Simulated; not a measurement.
**EuRhGe₃**

**What was measured.** “Magnetic properties and complex magnetic phase diagram in non centrosymmetric EuRhGe3 and EuIrGe3 single crystals”, 2015, arxiv:1503.00936 reports, for a powder of EuRhGe3: lattice constant a 4.407 ± 0.003 Å; lattice constant c 10.068 ± 0.007 Å.

Level of theory: DFT, PBE, scalar-relativistic, collinear spin; plane waves to 420 eV with PAW datasets, 10×10×10 k-mesh, Gaussian smearing of 0.05 eV. The datasets are the program's generated set soft_2.

```
Eu Ge Rh
1.0
    -2.21874    2.21874    5.06927
     2.21874   -2.21874    5.06927
     2.21874    2.21874   -5.06927
Eu Ge Rh
1 3 1
Direct
  0.00246 0.00246 0.00000
  0.24453 0.74453 0.50000
  0.74453 0.24453 0.50000
  0.58574 0.58574 0.00000
  0.34854 0.34854 0.00000
```

The chain of runs began from a structure of the Materials Project database, expanded in volume; all values here are this work's own. Such entries can be computed or ordered models and not known phases.

Magnetic state: ferromagnetic, site spin moments Eu 6.70 μB.

The geometry was relaxed with PBE and stays fixed; the gap of the first row includes a band path, the others are on their meshes. A negative pressure means that the level wants a smaller cell.

```tsv
level	k-mesh	gap (eV)	P (GPa)	largest spin moment (μB)	f electrons (Löwdin)
PBE	10×10×10	metal	0.0	6.70	6.79
```

Q: What do the gap, the largest spin moment and the pressure become under PBEsol (10×10×10)?

A: Gap zero (metallic), pressure -4.4 GPa, largest spin moment 6.69 μB.

**Why the levels differ.**

To first order a pressure P at this geometry moves the equilibrium volume by ΔV/V ≈ P/B0, with B0 = 87 GPa from PBE's equation of state: PBEsol −4.36/87.1 = −5.0 %, about 19.0 Å³/atom (from 19.96). These are estimates, not relaxations.

**Against experiment.** Measured lattice constant a of EuRhGe3: 4.407 Å (powder; “Magnetic properties and complex magnetic phase diagram in non centrosymmetric EuRhGe3 and EuIrGe3 single crystals”, 2015, arxiv:1503.00936). This calculation gives 4.437 Å (+0.7 %). A measured lattice constant c of EuRhGe3 is 10.068 Å (powder; “Magnetic properties and complex magnetic phase diagram in non centrosymmetric EuRhGe3 and EuIrGe3 single crystals”, 2015, arxiv:1503.00936); the calculated 10.139 Å misses it by +0.7 %. The calculation is for a static lattice, without zero-point motion or thermal expansion.

No row holds spin–orbit coupling, which matters for elements this heavy.

Without a U the 4f levels of Eu lie too near the Fermi level, so their share of the states there, and what hangs on it, is overstated. The run wasn't fully tested for a lower electronic state.

Pressures are a third of the stress tensor's trace.

The Eu spin moment of 6.70 μB and the f count of 6.79 point to divalent Eu with a nearly half-filled 4f shell, rather than the trivalent 4f⁶ configuration, whose ground state is nonmagnetic. Exchange within the compact 4f shell sets the moment, which explains why it hardly changes between PBE and PBEsol at the same geometry. The small shortfall from the ideal half-filled-shell value probably reflects hybridisation and the projection onto the site.

PBE lengthens a and c by the same fraction, so it reproduces the tetragonal axial ratio and errs mainly in the overall volume. PBEsol favours a denser lattice, probably because its weaker gradient correction penalises bonding less, but its estimated volume falls below the measured one; the two functionals thus bracket experiment.

The metallic result fits an intermetallic with a broad Rh–Ge band framework. The ferromagnetic alignment doesn't identify the magnetic ground state: EuRhGe₃ is known to order antiferromagnetically at low temperature, and a cell with a single Eu atom can't represent such order.

Run times: 7 of the runs behind this (inputs of 5 atoms) needed 44 s to 3.4 min of wall time each (median 2.3 min), on 4 threads of Arm Neoverse V2. Among them: PBEsol single point, 44 s; PBE fixed-volume relaxation (5 runs), 2.1 to 2.7 min each. Launch command: `dft run input.yaml --threads 4 --pin off --max-ram 7168MiB --backend cpu --events-out ev --progress --plain --runs-dir out`. This isn't a like-for-like benchmark. The hosts were shared, and the program was a development build.
